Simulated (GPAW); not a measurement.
# CeO2 (Fm-3m) in GPAW: equation of state

How stiff is CeO2 in PBE, and what volume does it want? The cell is scaled to several volumes.

Everything below comes from runs of GPAW 26.7.0. Logs are shortened: lines on timing, memory, paths and dates and some standing lists are left out, and cuts for length are marked. The log counts tension as positive stress, the text compression.

**Experimental background.**

“Atomistic and experimental study on thermal conductivity of bulk and porous cerium dioxide”, 2019, pmc:6474893 quotes, for a bulk crystal of CeO2 at 300 K: bulk modulus 204 GPa.

How close the calculation comes is told below.

**1. Starting point**

Symmetry: Fm-3m, No. 225, cubic system. Conventional cell: a = 5.407 Å, b = 5.407 Å, c = 5.407 Å, α = 90.00°, β = 90.00°, γ = 90.00°. Around Ce (site symmetry m-3m) lie 8 O at 2.34 Å. O (site symmetry -43m) is surrounded by 4 Ce at 2.34 Å.

**2. Equation of state, PBE, collinear spin, ferromagnetic start**

Input file run.py:

```python
from ase import Atoms
from ase.eos import EquationOfState
from ase.io import Trajectory
from ase.units import GPa
from gpaw import GPAW, PW

atoms = Atoms(['Ce', 'O', 'O'],
              cell=[[0.0, 2.70365, 2.70365],
                    [2.70365, 0.0, 2.70365],
                    [2.70365, 2.70365, 0.0]],
              scaled_positions=[[0.0, 0.0, 0.0],
                                [0.75, 0.75, 0.75],
                                [0.25, 0.25, 0.25]],
              pbc=True)
atoms.set_initial_magnetic_moments([1.0, 0.0, 0.0])

traj = Trajectory('eos.traj', 'w')
volumes, energies = [], []
for x in [0.94, 0.96, 0.98, 1.0, 1.02, 1.04, 1.06]:
    a = atoms.copy()
    a.set_cell(atoms.cell * x**(1 / 3), scale_atoms=True)
    calc = GPAW(mode=PW(800),
                xc='PBE',
                kpts={'size': (9, 9, 9), 'gamma': True},
                occupations={'name': 'fermi-dirac', 'width': 0.05},
                nbands=26,
                convergence={'density': 1e-05, 'energy': 1e-05},
                maxiter=150,
                txt=f'eos-{x:.2f}.txt')
    a.calc = calc
    energies.append(a.get_potential_energy(force_consistent=True))
    volumes.append(a.get_volume())
    p = -a.get_stress()[:3].mean() / GPa
    calc.write(f'eos-{x:.2f}.gpw')
    traj.write(a)
    print(f'{x:.2f} {volumes[-1]:10.4f} A^3 {energies[-1]:14.6f} eV {p:9.3f} GPa', flush=True)

v0, e0, B = EquationOfState(volumes, energies, eos='birchmurnaghan').fit()
print(f'V0 = {v0:.4f} A^3, E0 = {e0:.6f} eV, B0 = {B / GPa:.2f} GPa')
```

Potentials or basis: GPAW PAW data sets (gpaw-data 1.2.1), pw.

Launch:

```console
OMP_NUM_THREADS=1 python run.py
```

The program printed:

```text
__  _  _
 | _ |_)|_||  |
 |__||  | ||/\| - 26.7.0

Input parameters:
  mode=PW(ecut=800.0),
  convergence={'density': 1e-05, 'energy': 1e-05},
  kpts=MonkhorstPack(size=(9, 9, 9), gamma=True),
  maxiter=150,
  nbands=26,
  occupations=Occupations(name='fermi-dirac', width=0.05),
  xc=XC(name='PBE')

Diagonalizing LCAO Hamiltonian
Converting LCAO to pw mode

                    O

           O

       Ce

Atoms  # Å, Bohr magnetons
|   | symbol |        x |        y |        z |    initial magnetic moments |
|---|--------|----------|----------|----------|-----------------------------|
| 0 |     Ce | 0.000000 | 0.000000 | 0.000000 | ( 0.0000,  0.0000,  1.0000) |
| 1 |      O | 4.000665 | 4.000665 | 4.000665 | ( 0.0000,  0.0000,  0.0000) |
| 2 |      O | 1.333555 | 1.333555 | 1.333555 | ( 0.0000,  0.0000,  0.0000) |

Unit cell  # Å
| periodic |        x |        y |        z |  lengths |    angles |
|----------|----------|----------|----------|----------|-----------|
|      yes | 0.000000 | 2.667110 | 2.667110 | 3.771863 | 60.000000 |
|      yes | 2.667110 | 0.000000 | 2.667110 | 3.771863 | 60.000000 |
|      yes | 2.667110 | 2.667110 | 0.000000 | 3.771863 | 60.000000 |

Number of symmetries: 48
Symmetry operations  # r_c * U_cc + t_c -> r_c
|    | kind |            matrix            |
|----|------|------------------------------|
|  0 |  σ   |  1, 0, 0,  1, 0,-1,  1,-1, 0 |
|  1 |  C2  |  1, 0, 0,  1,-1, 0,  1, 0,-1 |
|  2 |  E   |  1, 0, 0,  0, 1, 0,  0, 0, 1 |
|  3 |  σ   |  1, 0, 0,  0, 0, 1,  0, 1, 0 |
|  4 |  C4  |  1, 0,-1,  1, 0, 0,  1,-1, 0 |
|  5 |  S6  |  1, 0,-1,  1,-1, 0,  1, 0, 0 |
|  6 |  σ   |  1, 0,-1,  0, 1,-1,  0, 0,-1 |
|  7 |  C3  |  1, 0,-1,  0, 0,-1,  0, 1,-1 |
|  8 |  S6  |  1,-1, 0,  1, 0, 0,  1, 0,-1 |
|  9 |  C4  |  1,-1, 0,  1, 0,-1,  1, 0, 0 |
| 10 |  C3  |  1,-1, 0,  0,-1, 1,  0,-1, 0 |
| 11 |  σ   |  1,-1, 0,  0,-1, 0,  0,-1, 1 |
| 12 |  σ   |  0, 1, 0,  1, 0, 0,  0, 0, 1 |
| 13 |  C4  |  0, 1, 0,  0, 1,-1, -1, 1, 0 |
| 14 |  C3  |  0, 1, 0,  0, 0, 1,  1, 0, 0 |
| 15 |  S6  |  0, 1, 0, -1, 1, 0,  0, 1,-1 |
| 16 |  C2  |  0, 1,-1,  1, 0,-1,  0, 0,-1 |
| 17 |  σ   |  0, 1,-1,  0, 1, 0, -1, 1, 0 |
| 18 |  S4  |  0, 1,-1,  0, 0,-1,  1, 0,-1 |
| 19 |  C4  |  0, 1,-1, -1, 1, 0,  0, 1, 0 |
| 20 |  C3  |  0, 0, 1,  1, 0, 0,  0, 1, 0 |
| 21 |  σ   |  0, 0, 1,  0, 1, 0,  1, 0, 0 |
| 22 |  S6  |  0, 0, 1,  0,-1, 1, -1, 0, 1 |
| 23 |  C4  |  0, 0, 1, -1, 0, 1,  0,-1, 1 |
| 24 |  S4  |  0, 0,-1,  1, 0,-1,  0, 1,-1 |
| 25 |  C3  |  0, 0,-1,  0, 1,-1,  1, 0,-1 |
| 26 |  C2  |  0, 0,-1,  0,-1, 0, -1, 0, 0 |
| 27 |  S6  |  0, 0,-1, -1, 0, 0,  0,-1, 0 |
| 28 |  S4  |  0,-1, 1,  1,-1, 0,  0,-1, 0 |
| 29 |  C4  |  0,-1, 1,  0, 0, 1, -1, 0, 1 |
| 30 |  C2  |  0,-1, 1,  0,-1, 0,  1,-1, 0 |
| 31 |  σ   |  0,-1, 1, -1, 0, 1,  0, 0, 1 |
| 32 |  C3  |  0,-1, 0,  1,-1, 0,  0,-1, 1 |
| 33 |  S6  |  0,-1, 0,  0, 0,-1, -1, 0, 0 |
| 34 |  S4  |  0,-1, 0,  0,-1, 1,  1,-1, 0 |
| 35 |  C2  |  0,-1, 0, -1, 0, 0,  0, 0,-1 |
| 36 |  C2  | -1, 1, 0,  0, 1, 0,  0, 1,-1 |
| 37 |  S6  | -1, 1, 0,  0, 1,-1,  0, 1, 0 |
| 38 |  S4  | -1, 1, 0, -1, 0, 1, -1, 0, 0 |
| 39 |  C3  | -1, 1, 0, -1, 0, 0, -1, 0, 1 |
| 40 |  S6  | -1, 0, 1,  0, 0, 1,  0,-1, 1 |
| 41 |  C2  | -1, 0, 1,  0,-1, 1,  0, 0, 1 |
| 42 |  C3  | -1, 0, 1, -1, 1, 0, -1, 0, 0 |
| 43 |  S4  | -1, 0, 1, -1, 0, 0, -1, 1, 0 |
| 44 |  C2  | -1, 0, 0,  0, 0,-1,  0,-1, 0 |
| 45 |  i   | -1, 0, 0,  0,-1, 0,  0, 0,-1 |
| 46 |  σ   | -1, 0, 0, -1, 1, 0, -1, 0, 1 |
| 47 |  C2  | -1, 0, 0, -1, 0, 1, -1, 1, 0 |

BZ-sampling:
  Number of BZ points: 729
  Number of IBZ points: 35

  Monkhorst-Pack size: [9, 9, 9]
  Monkhorst-Pack shift: [0, 0, 0]

K-points  # in reciprocal-cell coordinates
|     |                                coordinates |     weight |
|-----|--------------------------------------------|------------|
|   0 | (  0.00000000,   0.00000000,   0.00000000) | 0.00137174 |
|   1 | (  0.11111111,   0.11111111,   0.00000000) | 0.00823045 |
|   2 | (  0.11111111,   0.11111111,   0.11111111) | 0.01097394 |
|   3 | (  0.22222222,   0.11111111,   0.11111111) | 0.01646091 |
|   4 | (  0.22222222,   0.22222222,   0.00000000) | 0.00823045 |
|   5 | (  0.22222222,   0.22222222,   0.11111111) | 0.03292181 |
|   6 | (  0.22222222,   0.22222222,   0.22222222) | 0.01097394 |
|   7 | (  0.33333333,   0.22222222,   0.11111111) | 0.03292181 |
|   8 | (  0.33333333,   0.22222222,   0.22222222) | 0.03292181 |
|   9 | (  0.33333333,   0.33333333,  -0.33333333) | 0.01646091 |
| ... |                                            |            |
|  34 | (  0.44444444,   0.44444444,   0.44444444) | 0.01097394 |

Plane wave coefficients: 1972
Cutoff: 800.0 eV

Spin-components: 2 (collinear spins)
Bands:           26
Projectors:      18
Spin-degeneracy: 1
Datatype:        complex128

Parallelization:
  kpt:    1
  domain: 1
  band:   1

Density:
  Valence electrons: 24.0
  Components: 2
  Grid points: [25 25 25]
  Charge: 0.0  # |e|

Potential:
  Grid points: [25 25 25]

species:
  Ce:
    name:    Cerium
    Z:       58.0
    valence: 12
    core:    46
    charge:  0.0  # [|e|]
    compensation charges:
      type: gauss
      rc: 0.35  # [Å]
      lmax: 2
    cutoffs:
      filter: 1.17  # [Å]
      core: 2.14  # [Å]
    projectors
    | kind |    occ | energy [eV] | rcut [Å] |
    |------|--------|-------------|----------|
    |   5s |  2.000 |     -40.589 |    1.164 |
    |   6s |  2.000 |      -3.745 |    1.164 |
    |   5p |  6.000 |     -23.225 |    1.164 |
    |   6p |  0.000 |      -1.348 |    1.164 |
    |   5d |  1.000 |      -3.058 |    1.164 |
    |   4f |  1.000 |      -5.376 |    1.164 |
    |    d |        |      24.153 |    1.164 |
    |    f |        |      21.835 |    1.164 |

    Using partial waves for Ce as LCAO basis

  O:
    name:    Oxygen
    Z:       8.0
    valence: 6
    core:    2
    charge:  0.0  # [|e|]
    compensation charges:
      type: gauss
      rc: 0.21  # [Å]
      lmax: 2
    cutoffs:
      filter: 1.17  # [Å]
      core: 0.83  # [Å]
    projectors
    | kind |    occ | energy [eV] | rcut [Å] |
    |------|--------|-------------|----------|
    |   2s |  2.000 |     -23.961 |    0.688 |
    |   2p |  4.000 |      -9.029 |    0.598 |
    |    s |        |       3.251 |    0.688 |
    |    p |        |      18.182 |    0.598 |
    |    d |        |       0.000 |    0.619 |

    Using partial waves for O as LCAO basis

Reference energy: -245186.027267  # eV

eigensolver:
  PPCG
  Converge bands: occupied
  niter=2

density mixing:
  MSR1-Mixer
  Pratt-step length: 0.05
  Maximum mixing coefficient: 0.75
  Old densities: 10
  SVD Regularization: 0.005
  Good broyden scale: 1.0
  Trust region scale: 1.0
  Backstep threshold: 4.0
  History deletion threshold: 6.0
  Fourier metric: weight=20.0, sigma=0.015

occupation numbers:
  Fermi-Dirac:
    width: 0.0500  # eV

poisson solver:
  ecut: 6400.0  # eV

xc functional:
  name: PBE with 2 nearest neighbor stencil

convergence criteria:
- Maximum integral of absolute [dens]ity change: 1e-05 electrons / valence electron
- Maximum [total energy] change in last 3 cyles: 1e-05 eV / valence electron
- Maximum integral of absolute [eigenst]ate change: 4e-08 eV^2 / valence electron
maximum number of iterations: 150

SCF iterations
|iter     | |      energy | eigst |  dens |  magmom |
|---------|-|-------------|-------|-------|---------|
|iter:   1| |  -27.839571 | -0.49 |       |  +0.9943|
|iter:   2| |  -27.409985 | -1.60 | -0.79 |  +0.9446|
|iter:   3| |  -26.427655 | -1.16 | -0.84 |  +0.5484|
|iter:   4| |  -26.257194 | -1.71 | -1.11 |  +0.2947|
|iter:   5| |  -26.271349 | -3.30 | -1.51 |  +0.1496|
|iter:   6| |  -26.278345 | -3.55 | -1.77 |  -0.0003|
|iter:   7| |  -26.278530 | -5.09 | -2.57 |  -0.0025|
|iter:   8| |  -26.278637 | -5.51 | -2.85 |  -0.0009|
|iter:   9| |  -26.278639c| -6.79 | -3.50 |  -0.0003|
|iter:  10| |  -26.278640c| -7.21 | -3.92 |  +0.0001|
|iter:  11| |  -26.278640c| -8.24c| -4.82 |  +0.0001|
|iter:  12| |  -26.278640c| -8.81c| -5.32c|  +0.0000|

Converged in 12 steps
Energy contributions relative to reference atoms: (reference = -245186.027267)

Energy contributions:
  Kinetic:          -3.981961
  Coulomb:          -2.502083
  Zero:              1.849321
  External:          0.000000
  Xc:              -21.643918
  Entropy:          -0.000000
  Spinorbit:         0.000000
  ----------------------------
  Free energy:     -26.278640
  Extrapolated:    -26.278640

dipole moment: (-34.869222, -34.869222, -34.869222)  # |e|*Ang

Total magnetic moment: (0.000000, 0.000000, 0.000001)

Local magnetic moments
|        x |        y |         z |
|----------|----------|-----------|
| 0.000000 | 0.000000 |  0.000001 |  # Ce   0
| 0.000000 | 0.000000 | -0.000003 |  # O    1
| 0.000000 | 0.000000 | -0.000003 |  # O    2

Fermi level: 10.363
Eigenvalues  # (at kpt = [0.000, 0.000, 0.000])
| band index |      eig [eV] | occ [0-1] |      eig [eV] | occ [0-1] |
|------------|---------------|-----------|---------------|-----------|
|          0 |       -23.083 |     1.000 |       -23.083 |     1.000 |
|        ... |               |           |               |           |
|          4 |        -5.126 |     1.000 |        -5.126 |     1.000 |
|          5 |        -5.126 |     1.000 |        -5.126 |     1.000 |
|          6 |         5.213 |     1.000 |         5.213 |     1.000 |
|          7 |         5.213 |     1.000 |         5.213 |     1.000 |
|          8 |         5.213 |     1.000 |         5.213 |     1.000 |
|          9 |         8.685 |     1.000 |         8.685 |     1.000 |
[... 8 lines left out ...]
|         18 |        12.531 |     0.000 |        12.531 |     0.000 |
|         19 |        15.532 |     0.000 |        15.532 |     0.000 |
|        ... |               |           |               |           |
|         25 |        25.771 |     0.000 |        25.771 |     0.000 |

Gap: 2.133 eV
Transition (v -> c):
  (s=0, k=15, n=11, [0.44, -0.22, -0.22]) -> (s=0, k=30, n=12, [0.44, 0.44, 0.00])
Direct/indirect transitions are different
Direct gap: 2.223 eV
Transition at: (s=0, k=15, n=11, [0.44, -0.22, -0.22])

Stress tensor  # eV/Ang^3
|         x |         y |         z |
|-----------|-----------|-----------|
| -0.097147 |  0.000000 |  0.000000 |
|  0.000000 | -0.097147 | -0.000000 |
|  0.000000 | -0.000000 | -0.097147 |

# Writing to eos-0.96.gpw (mode='')
```

Wall time 17 min (1 thread of Arm Neoverse N1, shared host); peak memory 0.54 GiB.

Results:

| Item | Value |
| --- | --- |
| Equilibrium volume | 13.65 Å³/atom |
| Bulk modulus | 173 GPa |
| Pressure derivative of the bulk modulus | 4.6 |

Energy against volume, from the lowest point:
```
volume (Å³/atom)  energy (meV/atom)
          12.385              75.91
          12.648              45.80
          12.912              23.88
          13.175               9.48
          13.439               1.77
          13.702               0.00
          13.966               3.63
```

Caveat: one-centre terms of the f shell are cut off; the magnetic or orbital state may not be the lowest; spin-orbit coupling is left out, which moves the levels of the heavy elements; without U or exact exchange the f levels are misplaced, which can shift volumes. The state reached can hang on the start; a lower one may exist.

**3. Comparison with measurements**

Step 2. Against the measured bulk modulus of CeO2, 204 GPa (300 K; quoted in “Atomistic and experimental study on thermal conductivity of bulk and porous cerium dioxide”, 2019, pmc:6474893), the calculated 173 GPa is off by -15.3 %. The fit is for a static lattice scaled at fixed shape and fixed fractional positions. The cell as given is a measured one (13.18 Å³/atom); PBE puts the equilibrium volume +3.6 % from it, thermal expansion not counted.
